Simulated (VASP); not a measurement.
# SiO2 (Quartz) (P3_121) in VASP: further runs

The runs below take SiO2 (Quartz) through band structure, with PBE, HSE06.

Everything below comes from runs of VASP 6.6.1. Logs are shortened: lines on timing, memory, paths and dates and some standing lists are left out, and cuts for length are marked.

## (1) The structure

It takes space group P3_121 (No. 152, trigonal). The conventional cell has a = 4.949 Å, b = 4.949 Å, c = 5.444 Å, α = 90.00°, β = 90.00°, γ = 120.00°. Si (site symmetry 2) has 4 O at 1.62 Å as nearest neighbours. O (site symmetry 1) has 2 Si at 1.62 Å as nearest neighbours.

## (2) Band structure, PBE

INCAR

```
PREC     = Accurate       # precision mode
ENCUT    = 520            # plane-wave cutoff, eV
EDIFF    = 1E-7           # SCF threshold, eV
ISMEAR   = 0              # smearing method
SIGMA    = 0.03           # smearing width, eV
LREAL    = F              # projectors in reciprocal space
LASPH    = T              # aspherical terms in the spheres
NELM     = 80             # most SCF steps
ALGO     = Normal         # electronic algorithm
ISIF     = 2              # what is computed and relaxed
LWAVE    = F              # write WAVECAR
LCHARG   = F              # write CHGCAR
GGA      = PE             # functional
```

KPOINTS

```
regular mesh
0
Gamma
  3 3 3
```

POSCAR

```
SiO2                                    
1.0
    4.9492927061      0.0000000000      0.0000000000
   -2.4746463531      4.2862132142     -0.0000000000
    0.0000000000     -0.0000000000      5.4443870500
  Si              O             
     3     6
Direct
     0.5301790381034543    0.0000000000000000    0.3333333332999970
     0.0000000000000000    0.5301790381034543    0.6666666667000030
     0.4698209618965457    0.4698209618965457    0.0000000000000000
     0.1450507519355985    0.4127928090671018    0.8814986889866362
     0.5872071909328982    0.7322579428684967    0.2148320222866332
     0.2677420571315033    0.8549492480644015    0.5481653556866392
     0.4127928090671018    0.1450507519355985    0.1185013110133638
     0.7322579428684967    0.5872071909328982    0.7851679777133668
     0.8549492480644015    0.2677420571315033    0.4518346443133608
```

KPOINTS_OPT

```
explicit points
6
Reciprocal
 0.0000000000  0.0000000000  0.0000000000 1
 0.0000000000  0.0000000000  0.5000000000 1
 0.3333333333  0.3333333333  0.5000000000 1
 0.3333333333  0.3333333333  0.0000000000 1
 0.5000000000  0.0000000000  0.5000000000 1
 0.5000000000  0.0000000000  0.0000000000 1
```

Potentials or basis: VASP PAW PBE potentials, release 64 (Si, O).

On the command line:

```console
$ cat potpaw_PBE.64/Si/POTCAR potpaw_PBE.64/O/POTCAR > POTCAR
$ mpirun -np 8 vasp_std > vasp.out
```

OUTCAR:

```text
PREC = Accurate
   ENCUT = 520
   EDIFF = 1E-7
   ISMEAR = 0
   LREAL = F
   LASPH = T
   NELM = 80
   ISIF = 2
   GGA = PE

 ion  position               nearest neighbor table
   1  0.530  0.000  0.333-   9 1.62   5 1.62   7 1.62   6 1.62   3 3.08   3 3.08   2 3.08   2 3.08

   2  0.000  0.530  0.667-   6 1.62   8 1.62   4 1.62   9 1.62   3 3.08   3 3.08   1 3.08   1 3.08

   3  0.470  0.470  0.000-   7 1.62   4 1.62   5 1.62   8 1.62   1 3.08   1 3.08   2 3.08   2 3.08

   4  0.145  0.413  0.881-   3 1.62   2 1.62
   5  0.587  0.732  0.215-   1 1.62   3 1.62
   6  0.268  0.855  0.548-   2 1.62   1 1.62
   7  0.413  0.145  0.119-   3 1.62   1 1.62
   8  0.732  0.587  0.785-   2 1.62   3 1.62
   9  0.855  0.268  0.452-   1 1.62   2 1.62

  LATTYP: Found a hexagonal cell.
 ALAT       =     4.9492927061
 C/A-ratio  =     1.1000333529

  Lattice vectors:

 A1 = (   4.9492927061,   0.0000000000,   0.0000000000)
 A2 = (  -2.4746463531,   4.2862132142,   0.0000000000)
 A3 = (   0.0000000000,   0.0000000000,   5.4443870500)

Analysis of symmetry for initial positions (statically):
=====================================================================
 Subroutine PRICEL returns:
 Original cell was already a primitive cell.

 Routine SETGRP: Setting up the symmetry group for a
 hexagonal supercell.

 Subroutine GETGRP returns: Found  6 space group operations
 (whereof  2 operations were pure point group operations)
 out of a pool of 24 trial point group operations.

The static configuration has the point symmetry C_2 .
 The point group associated with its full space group is D_3 .

Analysis of symmetry for dynamics (positions and initial velocities):
=====================================================================
 Subroutine PRICEL returns:
 Original cell was already a primitive cell.

 Routine SETGRP: Setting up the symmetry group for a
 hexagonal supercell.

 Subroutine GETGRP returns: Found  6 space group operations
 (whereof  2 operations were pure point group operations)
 out of a pool of 24 trial point group operations.

The dynamic configuration has the point symmetry C_2 .
 The point group associated with its full space group is D_3 .

 Subroutine INISYM returns: Found  6 space group operations
 (whereof  2 operations are pure point group operations),
[... 89 lines left out ...]
   LASPH  =      T    aspherical Exc in radial PAW
   ENCUT  =  520.0 eV  38.22 Ry    6.18 a.u.   9.20  9.20 10.12*2*pi/ulx,y,z
   NELM   =     80;   NELMIN=  2; NELMDL= -5     # of ELM steps
   EDIFF  = 0.1E-06   stopping-criterion for ELM
   LREAL  =      F    real-space projection
[... 7 lines left out ...]
   TEBEG  =    0.0;   TEEND  =   0.0 temperature during run
   PSTRESS=    0.0 pullay stress
   NELECT =      48.0000    total number of electrons
   NUPDOWN=      -1.0000    fix difference up-down
   EMIN   =  10.00;   EMAX   =-10.00  energy-range for DOS
   EFERMI =   0.00;   METHOD = LEGACY
   ISMEAR =     0;   SIGMA  =   0.03  broadening in eV -4-tet -1-fermi 0-gaus
   EFERMI_NEDOS =   21; number of points for ismear=-14 and -15
   IALGO  =     38    algorithm
   IMIX   =      4    mixing-type and parameters
     AMIX     =   0.40;   BMIX     =  1.00
     AMIX_MAG =   1.60;   BMIX_MAG =  1.00
  volume/ion in A,a.u.               =      12.83        86.60
  Fermi-wavevector in a.u.,A,eV,Ry     =   1.221706  2.308689 20.307578  1.492565
  Thomas-Fermi vector in A             =   2.356879
   LORBIT       =      0    0 simple, 1 ext, 2 COOP (PROOUT), +10 PAW based schemes
   GGA     = PE    functional components
   LHFCALC =     F    Hartree Fock is set to
   AEXX    =    0.0000 exact exchange contribution
   IVDW    =     0    specifies the selected vdW correction
   LEPSILON=     F    determine dielectric tensor
   LRPA    =     F    only Hartree local field effects (RPA)
 non-spin polarized calculation
 Gauss-broadening in eV      SIGMA  =   0.03
  energy-cutoff  :      520.00
  volume of cell :      115.50
 maximum number of plane-waves:      3123
 NGX is ok and might be reduce to    40
   NGX = 19   NGY = 19   NGZ = 21

 number of electron      47.9999999 magnetization

 Free energy of the ion-electron system (eV)
  ---------------------------------------------------
  ext. energy  EPLUGINS =         0.00000000
  ---------------------------------------------------
  free energy    TOTEN  =       -71.11153692 eV

  energy without entropy =      -71.11153692  energy(sigma->0) =      -71.11153692

 E-fermi :   1.1355     XC(G=0):  -9.1210

 val. band max:        0.9409109173   @ k =   0.3333   0.3333   0.0000
 cond. band min:       6.7657936044   @ k =   0.0000   0.0000   0.0000
 fundamental gap:      5.8248826871
 Fermi energy:         1.1354721136

 k-point     1 :       0.0000    0.0000    0.0000
  band No.  band energies     occupation
      1     -18.3816      2.00000
      2     -16.8954      2.00000
      3     -16.8954      2.00000
      4     -16.2670      2.00000
      5     -16.2436      2.00000
      6     -16.2436      2.00000
[... 234 lines left out ...]
     31      11.9331      0.00000
     32      11.9373      0.00000

------------------------ aborting loop because EDIFF is reached ----------------------------------------

  FORCE on cell =-STRESS in cart. coord.  units (eV):
  Direction    XX          YY          ZZ          XY          YZ          ZX
  --------------------------------------------------------------------------------------
  -------------------------------------------------------------------------------------
  Total        1.8665741      1.8665741      1.9243682     -0.0000000     -0.0000000     -0.0000000
  in kB       25.8934494     25.8934494     26.6951804     -0.0000000     -0.0000000     -0.0000000
  external PRESSURE =      26.1606931 kB  Pullay stress =       0.0000000 kB

 VOLUME and BASIS-vectors are now :
 -----------------------------------------------------------------------------
  energy-cutoff  :      520.00
  volume of cell :      115.50
      direct lattice vectors                 reciprocal lattice vectors
     4.949292706  0.000000000  0.000000000     0.202049072  0.116653086  0.000000000
    -2.474646353  4.286213214  0.000000000     0.000000000  0.233306173  0.000000000
     0.000000000  0.000000000  5.444387050     0.000000000  0.000000000  0.183675406

 POSITION                                       TOTAL-FORCE (eV/Angst)
 -----------------------------------------------------------------------------------
      2.62401      0.00000      1.81480         0.006219     -0.000000     -0.000000
     -1.31201      2.27246      3.62959        -0.003110      0.005386     -0.000000
      1.16264      2.01375      0.00000        -0.003110     -0.005386     -0.000000
     -0.30362      1.76932      4.79922        -0.030347     -0.070289      0.039256
      1.09418      3.13861      1.16963         0.076046      0.008863      0.039256
     -0.79056      3.66449      2.98442        -0.045698      0.061426      0.039256
      1.68408      0.62172      0.64517        -0.045698     -0.061426     -0.039256
      2.17103      2.51690      4.27476        -0.030347      0.070289     -0.039256
      3.56883      1.14760      2.45996         0.076046     -0.008863     -0.039256
 -----------------------------------------------------------------------------------
    total drift:                                0.000015      0.000026     -0.000000

  FREE ENERGIE OF THE ION-ELECTRON SYSTEM (eV)
  ---------------------------------------------------
  free  energy   TOTEN  =       -71.1115369159 eV

  energy  without entropy=      -71.1115369159  energy(sigma->0) =      -71.11153692
```

OSZICAR:

```text
N       E                     dE             d eps       ncg     rms          rms(c)
DAV:   1     0.284960437059E+03    0.28496E+03   -0.25535E+04   448   0.139E+03
DAV:   2    -0.615669909961E+02   -0.34653E+03   -0.33486E+03   568   0.315E+02
DAV:   3    -0.802645719808E+02   -0.18698E+02   -0.18620E+02   560   0.789E+01
[... 12 lines left out ...]
   1 F= -.71111537E+02 E0= -.71111537E+02  d E =-.678825E-21
       N       E                     dE             ncg
DAV:   1     0.593189550833E+03   -0.52750E+04      384
DAV:   2    -0.139036624911E+04   -0.19836E+04      504
DAV:   3    -0.149812904194E+04   -0.10776E+03      480
DAV:   4    -0.149947270620E+04   -0.13437E+01      480
DAV:   5    -0.149949564281E+04   -0.22937E-01      464
DAV:   6    -0.149949631207E+04   -0.66926E-03      472
DAV:   7    -0.149949633817E+04   -0.26102E-04      464
DAV:   8    -0.149949633933E+04   -0.11651E-05      472
DAV:   9    -0.149949633939E+04   -0.56730E-07      360
```

stdout:

```text
POSCAR found type information on POSCAR SiO
 POSCAR found :  2 types and       9 ions
 scaLAPACK will be used
 -----------------------------------------------------------------------------
|                                                                             |
|           W    W    AA    RRRRR   N    N  II  N    N   GGGG   !!!           |
|           W    W   A  A   R    R  NN   N  II  NN   N  G    G  !!!           |
[... 14 lines left out ...]

 LDA part: xc-table for (Slater+PW92), standard interpolation
 POSCAR, INCAR and KPOINTS ok, starting setup
 FFT: planning ... GRIDC
 FFT: planning ... GRID_SOFT
 FFT: planning ... GRID
 WAVECAR not read
 entering main loop
 Start KPOINTS_OPT (optional k-point list driver)
k-point batch [1-6\6]
```

Run time: 12 s. Hardware: 8 MPI ranks of Intel Xeon Platinum 8488C (Sapphire Rapids), shared host; peak memory 0.12 GiB.

What came out:

| Item | Value |
| --- | --- |
| Free energy | -71.1115 eV |
| Pressure | 2.6 GPa |
| Largest force | 0.086 eV/Å |
| Band gap on the k mesh | 5.82 eV, indirect (least direct gap 6.13 eV) |
| Band gap along the path | 5.82 eV, indirect (least direct gap 6.13 eV) |

Forces in eV/Å, atoms in the order of the input:
```
Si   0.006  0.000  0.000
Si  -0.003  0.005  0.000
Si  -0.003 -0.005  0.000
O   -0.030 -0.070  0.039
O    0.076  0.009  0.039
O   -0.046  0.061  0.039
O   -0.046 -0.061 -0.039
O   -0.030  0.070 -0.039
O    0.076 -0.009 -0.039
```

Stress tensor (GPa, compression positive):
```
2.59 0.00 0.00
0.00 2.59 0.00
0.00 0.00 2.67
```

Caveat: the k mesh is coarse (spacing up to 0.49 Å⁻¹), so the values aren't converged. Expect the measured gap to be larger: semilocal functionals such as PBE lack the derivative discontinuity.

## (3) Band structure, HSE06

POSCAR is that of step 2.

INCAR.step1

```
PREC     = Accurate       # precision mode
ENCUT    = 520            # plane-wave cutoff, eV
EDIFF    = 1E-5           # SCF threshold, eV
ISMEAR   = 0              # smearing method
SIGMA    = 0.03           # smearing width, eV
LREAL    = F              # projectors in reciprocal space
LASPH    = T              # aspherical terms in the spheres
NELM     = 80             # most SCF steps
ALGO     = Normal         # electronic algorithm
ISIF     = 2              # what is computed and relaxed
LWAVE    = T              # write WAVECAR
LCHARG   = F              # write CHGCAR
GGA      = PE             # functional
```

INCAR.step2

```
PREC     = Accurate       # precision mode
ENCUT    = 520            # plane-wave cutoff, eV
EDIFF    = 1E-7           # SCF threshold, eV
ISMEAR   = 0              # smearing method
SIGMA    = 0.03           # smearing width, eV
LREAL    = F              # projectors in reciprocal space
LASPH    = T              # aspherical terms in the spheres
NELM     = 80             # most SCF steps
ALGO     = Normal         # electronic algorithm
ISIF     = 2              # what is computed and relaxed
LWAVE    = F              # write WAVECAR
LCHARG   = F              # write CHGCAR
GGA      = PE             # functional
LHFCALC  = T              # exact exchange
HFSCREEN = 0.2            # screening, 1/A
PRECFOCK = Fast         
ISTART   = 1
```

KPOINTS is that of step 2.

KPOINTS_OPT is that of step 2.

Potentials or basis: VASP PAW PBE potentials, release 64 (Si, O).

On the command line:

```console
$ cat potpaw_PBE.64/Si/POTCAR potpaw_PBE.64/O/POTCAR > POTCAR
$ cp INCAR.step1 INCAR
$ mpirun -np 8 vasp_std > vasp.out
$ cp INCAR.step2 INCAR
$ mpirun -np 8 vasp_std > vasp.out
```

It took 3.4 min on 8 MPI ranks of Intel Xeon Platinum 8488C (Sapphire Rapids), shared host; peak memory 0.24 GiB.

It converged, with:

```
Free energy             : -87.6070 eV
Pressure                : -2.9 GPa
Largest force           : 0.279 eV/Å
Band gap on the k mesh  : 7.69 eV, indirect (least direct gap 8.01 eV)
Band gap along the path : 7.69 eV, indirect (least direct gap 8.01 eV)
```

Forces in eV/Å, atoms in the order of the input:
```
Si   0.019  0.000  0.000
Si  -0.009  0.016  0.000
Si  -0.009 -0.016  0.000
O    0.121  0.210 -0.139
O   -0.242  0.000 -0.139
O    0.121 -0.210 -0.139
O    0.121  0.210  0.139
O    0.121 -0.210  0.139
O   -0.242  0.000  0.139
```

Levels at points of the mesh, in eV from the valence-band top:
```tsv
k point	band 20	band 21	band 22	band 23	band 24	band 25	band 26	band 27	band 28	band 29
(0.00, 0.00, 0.00)	-1.05	-1.05	-0.73	-0.32	-0.32	7.69	11.15	11.15	11.65	11.65
```

Caveat: the k mesh is coarse (spacing up to 0.49 Å⁻¹), so the values aren't converged, least of all with exact exchange; the PAW data sets were made with another functional, which shifts forces and pressure a little.
